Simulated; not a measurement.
# What moves the field gradients of SiO₂?

Cell of run 1: a computed structure from the Materials Project (it need not be an observed phase), atoms as given.

Space group R-3:H (No. 148); a = 12.4918, c = 7.1126 Å, γ = 120.00°.

| site | Wyckoff | site symmetry | x | y | z |
| --- | --- | --- | --- | --- | --- |
| Si | 18f | 1 | 0.5853 | 0.6860 | 0.6290 |
| O7 | 18f | 1 | 0.9604 | 0.6065 | 0.5766 |
| O8 | 18f | 1 | 0.4386 | 0.1995 | 0.3956 |

One atom of each set is listed; the run and its k-mesh use a cell of 18 atoms with edges of 7.59, 7.59, 7.59 Å.

Relaxed positions (PBE, cell held):

Si (0.5863, 0.6878, 0.6254)
O7 (0.9561, 0.6036, 0.5843)
O8 (0.4386, 0.1972, 0.3989)

All runs are DFT with the program (plane waves and PAW, scalar-relativistic unless spin–orbit coupling is named, Γ-centred meshes, Fermi–Dirac smearing where given) in this cell.

Run 1: PBE, gradients read without the response of the cores, atoms as given; 420 eV, 4×4×4 k-points, smearing 0.02 eV.
Run 2: PBE, gradients read without the response of the cores, atoms relaxed; 420 eV, 4×4×4 k-points, smearing 0.02 eV.
Run 3: r2SCAN, gradients read without the response of the cores, at the relaxed atoms; 500 eV, 4×4×4 k-points, smearing 0.02 eV.
Run 4: PBE, gradients read without the response of the cores, at the relaxed atoms; 300 eV, 4×4×4 k-points, smearing 0.02 eV; this cutoff lies below the one recommended for these PAW files.

Task: What does each run give, and what moves the gradients most?

Result: 

| run | Si V_zz (η) | O7 V_zz (η) | O8 V_zz (η) |
| --- | --- | --- | --- |
| 1 | -0.75 (0.26) | 9.75 (0.14) | 9.62 (0.18) |
| 2 | -0.64 (0.10) | 9.95 (0.17) | 9.83 (0.22) |
| 3 | -0.62 (0.07) | 9.88 (0.17) | 9.77 (0.23) |
| 4 | -0.66 (0.11) | 9.51 (0.17) | 9.39 (0.23) |

V_zz in 10²¹ V/m². Against run 1, the gradient tensors on these sites move by at most 0.39 in run 2 (O8), 0.37 in run 3 (O8), 0.38 in run 4 (O8). Taken one at a time, the cutoff moves the tensors on these sites by up to 0.44 (largest principal value of the change, on O8), the positions of the atoms (as given or relaxed) by 0.39 (O8), the functional (r2SCAN with its higher cutoff) by 0.10 (O7).

In runs 1, 3 the atoms aren't at the calculated equilibrium (largest force 0.31, 0.33 eV/Å).

Run times: 4 timed runs behind this (inputs of 18 atoms) took 7.9 to 34 s of wall time each, on one thread of AMD EPYC 9R14 (Zen 4). Launch command: `dft run input.yaml --threads 1 --pin off --max-ram 3072MiB --backend cpu --events-out ev --progress --plain --runs-dir out`. The hosts were shared, so the times are rough. The program was a development build.
